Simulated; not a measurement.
Input file of a DFT run on LaPtGe with the program:

```yaml
crystal:
  lattice:
    - [-2.13972037, 2.13972037, 7.54132906]
    - [2.13972037, -2.13972037, 7.54132906]
    - [2.13972037, 2.13972037, -7.54132906]
  atoms:
    - { symbol: Ge, position: [0.66914145, 0.16914145, 0.5] }
    - { symbol: Ge, position: [0.91914145, 0.91914145, 0.0] }
    - { symbol: La, position: [0.24988497, 0.74988497, 0.5] }
    - { symbol: La, position: [0.49988497, 0.49988497, 0.0] }
    - { symbol: Pt, position: [0.83497258, 0.33497258, 0.5] }
    - { symbol: Pt, position: [0.08497258, 0.08497258, 0.0] }
basis:
  ecutwfc: 420
  ecutrho_ratio: 4
kpoints:
  mp_grid: { grid: [6, 6, 6] }
hamiltonian:
  xc: pbe
scf:
  occupations: { method: gaussian, width: 0.05 }
output:
  forces: true
  stress: true
  eigenvalues: true
relax:
  f_tol: 0.03
  max_steps: 60
  cell: { stress_tol: 0.3 }
```

Launched as:
```sh
dft run input.yaml --threads 4 --pin off --max-ram 7168MiB --backend cpu --events-out ev --progress --plain --runs-dir out
```

The chain of runs began from a structure of the Materials Project database, expanded in volume; all values here are this work's own. Such entries can be computed or ordered models and not known phases.

Question: Before reading the output: what should come out?

Answer: Final volume 23.35 Å³/atom, energy lowered by 1.7 meV/atom, pressure 0.0 GPa, gap on the mesh zero (metallic) (PBE, scalar-relativistic).

Output, machine lines left out:

```
Pseudopotentials: kind: paw
Pseudopotential: Ge, paw, valence charge 14, recommended cutoff 420 eV (normal), Ge.paw
Pseudopotential: La, paw, valence charge 11, recommended cutoff 420 eV (normal), La.paw
Pseudopotential: Pt, paw, valence charge 18, recommended cutoff 420 eV (normal), Pt.paw
Crystal: 6 atoms, lattice volume = 138.109 Å³
Basis set: ecut = 420 eV, 2665 PW (Γ), FFT grids on a1+a3, a2+a3, a3, exchange–correlation on 60×60×120 points (8 copies of the dense FFT grid, shifted against one another)
Bands: 52, of which v1, the nominal top of the filled ones, is band 43 counted from 1 (42 counted from 0)
Symmetry: 8 space group operations
Space group: I41md (ITA 109), of the structure as read, at distance tolerance 5.2e-5 Å
k-points: 30 of 216 (time reversal used)
Initial density: superposition of atomic densities (neutral atoms: chi_scale 0, normalization atom), corrected by the library's trained network
Initial wavefunctions: pseudopotential atomic-orbital guess
Functional: x = pbe(κ = 0.804, μ = 0.21951), c = pbe(β = 0.06672)
```

SCF trace (energy estimate counted from the last row; the run made several SCF loops, for ionic steps, more bands or searches for a lower state, numbered loop.iteration):
| iteration | ΔE (eV) | density residual (eV) |
| --- | --- | --- |
| 1.1 | 0.008 | 2.38e-2 |
| 1.2 | 0.009 | 6.69e-3 |
| 1.3 | 0.009 | 2.30e-3 |
| 1.4 | 0.010 | 1.39e-4 |
| 1.5 | 0.010 | 1.44e-5 |
| 1.6 | 0.010 | 9.15e-7 |
| 1.7 | 0.010 | 1.32e-7 |
| 1.8 | 0.010 | 1.44e-8 |
| 2.1 | -3.3e-03 | 4.56e-2 |
| 2.2 | 4.7e-03 | 2.11e-3 |
| 2.3 | 0.005 | 7.15e-4 |
| 2.4 | 0.005 | 3.22e-5 |
| 2.5 | 0.005 | 6.56e-6 |
| … | … | … |
| 4.2 | 3.3e-04 | 1.14e-6 |
| 4.3 | 0.000 | 4.45e-8 |
| 4.4 | 0.000 | 8.31e-9 |
| 4.5 | 0.000 | 2.09e-9 |

```
SCF converged after 5 iterations
Free energy (F): -46142.761664 eV
E sigma→0 (E₀):  -46142.759689 eV
Entropy (-TS):   -0.003950 eV (-0.658 meV/atom)
Fermi energy:    13.642790 eV
--- Forces (eV/Å), atoms counted from 1 ---
  atom   1  Ge     0.00000000     0.00000000     0.00935696
  atom   2  Ge     0.00000000     0.00000000     0.00935696
  atom   3  La     0.00000000     0.00000000     0.00324278
  atom   4  La     0.00000000     0.00000000     0.00324278
  atom   5  Pt     0.00000000     0.00000000    -0.01259564
  atom   6  Pt     0.00000000     0.00000000    -0.01259564
--- Stress (GPa, compression-positive) ---
       -0.031393       0.000000       0.000000
        0.000000      -0.031393       0.000000
        0.000000       0.000000      -0.024489
  P = ⅓ Tr σ = -0.0291 GPa (-0.291 kbar)
--- Relaxed structure (3 steps of the walk, 3 accepted, 1 SCFs on fresh bases) ---
  F+E_penalty+E_count = -46142.76166427 eV   max|allowed force component| = 1.260e-2 eV/Å   (the final SCF, on the basis selected at the relaxed cell)
  cell:  # Å, volume = 140.0833 Å³
    - [-2.14772, 2.14772, 7.59224]
    - [2.14772, -2.14772, 7.59224]
    - [2.14772, 2.14772, -7.59224]
  atoms:
    - { symbol: Ge, position: [0.66959, 0.16959, 0.5] }
    - { symbol: Ge, position: [0.91959, 0.91959, 0.00000] }
    - { symbol: La, position: [0.24936, 0.74936, 0.5] }
    - { symbol: La, position: [0.49936, 0.49936, 0.00000] }
    - { symbol: Pt, position: [0.83505, 0.33505, 0.5] }
    - { symbol: Pt, position: [0.08505, 0.08505, 0.00000] }
```

Run time: 30 s on 4 threads of Arm Neoverse V2, with other jobs on the host, peak memory 0.59 GiB.

These numbers lack spin–orbit coupling. The k-mesh is coarse, so small energy differences aren't converged.
